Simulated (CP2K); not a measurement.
# HfS (P-6m2) in CP2K: reference runs, part 2 of 2

CP2K 2026.2.

## 3. Single point, PBE (atoms moved at random, drawn with an rms of 0.05 Å)

File hfs_scf.inp:

```
&GLOBAL
  PROJECT hfs_scf
  RUN_TYPE ENERGY_FORCE
  PRINT_LEVEL LOW
&END GLOBAL
&FORCE_EVAL
  METHOD QS
  STRESS_TENSOR ANALYTICAL
  &DFT
    BASIS_SET_FILE_NAME BASIS_MOLOPT_UZH
    POTENTIAL_FILE_NAME POTENTIAL_UZH
    &MGRID
      CUTOFF 450
      REL_CUTOFF 60
      NGRIDS 4
    &END MGRID
    &QS
      METHOD GPW
      EPS_DEFAULT 1.0E-10
    &END QS
    &KPOINTS
      SCHEME MONKHORST-PACK 9 9 8
      GAMMA_CENTERED T
      SYMMETRY T
      SYMMETRY_BACKEND SPGLIB
    &END KPOINTS
    &SCF
      SCF_GUESS ATOMIC
      EPS_SCF 1.0E-6
      MAX_SCF 100
      ADDED_MOS 13
      CHOLESKY OFF
      EPS_EIGVAL 1.0E-7
      &DIAGONALIZATION ON
        ALGORITHM STANDARD
      &END DIAGONALIZATION
      &MIXING ON
        METHOD BROYDEN_MIXING
        ALPHA 0.4
        BETA 1.5
        NBUFFER 8
      &END MIXING
      &SMEAR ON
        METHOD FERMI_DIRAC
        ELECTRONIC_TEMPERATURE [K] 580.226
      &END SMEAR
    &END SCF
    &XC
      &XC_FUNCTIONAL
        &GGA_X_PBE
        &END GGA_X_PBE
        &GGA_C_PBE
        &END GGA_C_PBE
      &END XC_FUNCTIONAL
    &END XC
    &PRINT
      &KPOINTS ON
      &END KPOINTS
      &MULLIKEN ON
      &END MULLIKEN
      &MO ON
        ENERGIES T
        OCCUPATION_NUMBERS T
        &EACH
          QS_SCF 0
        &END EACH
        ADD_LAST NUMERIC
      &END MO
      &LOWDIN ON
      &END LOWDIN
      &HIRSHFELD ON
        SHAPE_FUNCTION DENSITY
      &END HIRSHFELD
      &E_DENSITY_CUBE ON
        STRIDE 1
      &END E_DENSITY_CUBE
      &V_HARTREE_CUBE ON
        STRIDE 1
      &END V_HARTREE_CUBE
      &ELF_CUBE ON
        STRIDE 1
      &END ELF_CUBE
    &END PRINT
  &END DFT
  &SUBSYS
    &CELL
      A 3.3851959966 0.0000000000 0.0000000000
      B -1.6925979983 2.9316657298 0.0000000000
      C 0.0000000000 0.0000000000 3.4292359600
      PERIODIC XYZ
    &END CELL
    &COORD
      SCALED
      Hf  -0.0053590000 0.0023600000 0.0060000000
      S   0.6648350000 0.3371690000 0.5139230000
    &END COORD
    &KIND Hf
      BASIS_SET TZVP-MOLOPT-PBE-GTH-q12
      POTENTIAL GTH-PBE-q12
    &END KIND
    &KIND S
      BASIS_SET TZVP-MOLOPT-PBE-GTH-q6
      POTENTIAL GTH-PBE-q6
    &END KIND
    &PRINT
      &ATOMIC_COORDINATES ON
      &END ATOMIC_COORDINATES
      &CELL ON
      &END CELL
    &END PRINT
  &END SUBSYS
  &PRINT
    &FORCES ON
    &END FORCES
    &STRESS_TENSOR ON
    &END STRESS_TENSOR
  &END PRINT
&END FORCE_EVAL
```

Potentials or basis: POTENTIAL_UZH Hf GTH-PBE-q12, S GTH-PBE-q6; TZVP-MOLOPT-PBE-GTH basis.

Started as:

```sh
$ OMP_NUM_THREADS=1 cp2k.psmp -i hfs_scf.inp -o hfs_scf.out
```

hfs_scf.out:

```text

 CP2K| version string:                                       CP2K version 2026.2
 CP2K| Input file name                                               hfs_scf.inp

 GLOBAL| Force Environment number                                              1
 GLOBAL| Basis set file name                                    BASIS_MOLOPT_UZH
 GLOBAL| Potential file name                                       POTENTIAL_UZH
 GLOBAL| MM Potential file name                                     MM_POTENTIAL
 GLOBAL| Coordinate file name                                      __STD_INPUT__
 GLOBAL| Method name                                                        CP2K
 GLOBAL| Project name                                                    hfs_scf
 GLOBAL| Run type                                                   ENERGY_FORCE
 GLOBAL| FFT library                                                       FFTW3
 GLOBAL| Diagonalization library                                       ScaLAPACK
 GLOBAL| Cholesky decomposition library                                ScaLAPACK
 GLOBAL| DGEMM library                                                      BLAS
 GLOBAL| Direct generalized diagonalization requested                          F
 GLOBAL| Matrix multiplication library                                 ScaLAPACK
 GLOBAL| Global print level                                                  LOW
 GLOBAL| Total number of message passing processes                             1
 GLOBAL| Number of threads for this process                                    1
 GLOBAL| CPU model name                                                  UNKNOWN

 CELL| Volume [angstrom^3]:                                            34.032640
 CELL| Vector a [angstrom]:       3.385     0.000     0.000   |a| =     3.385196
 CELL| Vector b [angstrom]:      -1.693     2.932     0.000   |b| =     3.385196
 CELL| Vector c [angstrom]:       0.000     0.000     3.429   |c| =     3.429236
 CELL| Angle (b,c), alpha [degree]:                                    90.000000
 CELL| Angle (a,c), beta  [degree]:                                    90.000000
 CELL| Angle (a,b), gamma [degree]:                                   120.000000
 CELL| Numerically orthorhombic:                                              NO
 CELL| Periodicity                                                           XYZ

 CELL_REF| Volume [angstrom^3]:                                        34.032640
 CELL_REF| Vector a [angstrom     3.385     0.000     0.000   |a| =     3.385196
 CELL_REF| Vector b [angstrom    -1.693     2.932     0.000   |b| =     3.385196
 CELL_REF| Vector c [angstrom     0.000     0.000     3.429   |c| =     3.429236
 CELL_REF| Angle (b,c), alpha [degree]:                                90.000000
 CELL_REF| Angle (a,c), beta  [degree]:                                90.000000
[... 165 lines left out ...]
 MO|      6               0.161497               4.394549               2.000000
[... 378 lines left out ...]
 MO|     21               1.109025              30.178098               0.000000
 MO|     22               1.201060              32.682497               0.000000
 MO| Sum:                                                              18.000000
 MO| E(Fermi):            0.429867 a.u.         11.697285 eV

 [... the levels of further k-points ...]

 The electron density is written in Cube    file format to the file:

 hfs_scf-ELECTRON_DENSITY-1_0.cube

 !-----------------------------------------------------------------------------!
                     Mulliken Population Analysis

 #  Atom  Element  Kind  Atomic population                           Net charge
       1     Hf       1         11.421904                              0.578096
       2     S        2          6.578096                             -0.578096
 # Total charge                             18.000000                 -0.000000

 !-----------------------------------------------------------------------------!

 !-----------------------------------------------------------------------------!
                           Hirshfeld Charges

  #Atom  Element  Kind  Ref Charge     Population                    Net charge
      1       Hf     1      12.000         11.860                         0.140
      2       S      2       6.000          6.140                        -0.140

  Total Charge                                                            0.000
 !-----------------------------------------------------------------------------!

 LOWDIN POPULATION ANALYSIS

 #  Atom  Element  Kind  Atomic population                           Net charge
       1     Hf       1         13.008897                             -1.008897
       2     S        2          4.991103                              1.008897
 # Total charge                             18.000000                 -0.000000

               ----- ELF is computed on the real space grid -----

 ELF is written in Cube    file format to the file:

 hfs_scf-ELF_S1-1_0.cube

 ENERGY| Total FORCE_EVAL ( QS ) energy [hartree]            -59.616331989671970

 FORCES| Atomic forces [hartree/bohr]
 FORCES|   Atom     x               y               z               |f|
 FORCES|      1  1.90780748E-03  8.92627070E-04  4.83599926E-03   5.27478922E-03
 FORCES|      2 -1.81579350E-03 -8.27525804E-04 -4.79247035E-03   5.19130784E-03
 FORCES| Sum     9.20139720E-05  6.51012660E-05  4.35289083E-05
 FORCES| Total atomic force                                       1.20828439E-04

 STRESS| Analytical stress tensor [bar]
 STRESS|                        x                   y                   z
 STRESS|      x        1.22966034982E+04  -2.19900570645E+03   5.03140012522E+02
 STRESS|      y       -2.19900570645E+03   1.42584090852E+04   1.91882701986E+02
 STRESS|      z        5.03140012522E+02   1.91882701986E+02   1.65688678825E+04
 STRESS| 1/3 Trace                                             1.43746268219E+04
 STRESS| Determinant                                           2.82041194244E+12

 STRESS| Eigenvectors and eigenvalues of the analytical stress tensor [bar]
 STRESS|                        1                   2                   3
 STRESS| Eigenvalues   1.08213899155E+04   1.56720102394E+04   1.66304803110E+04
 STRESS|      x           0.836511310678     -0.529729012016      0.140128515787
 STRESS|      y           0.540295422183      0.839993821718     -0.049912285488
 STRESS|      z          -0.091267101829      0.117462986949      0.988874492957
```

Hardware: 1 thread of Arm Neoverse V1, shared host.

What came out:

* Free energy: -1622.2429 eV
* Pressure: 1.4 GPa
* Largest force: 0.271 eV/Å
* Band gap on the k mesh: none (metal or under the smearing width)
* Mulliken charges: Hf +0.58; S -0.58 e
* Hirshfeld charges: Hf +0.14; S -0.14 e

Forces on the atoms (eV/Å):
```
Hf   0.098  0.046  0.249
S   -0.093 -0.043 -0.246
```

Caveat: Mulliken charges move with the basis; the basis of atomic orbitals isn't converged, which shifts pressures, moduli and gaps. The run has no spin-orbit coupling, so splittings on Hf are missing.
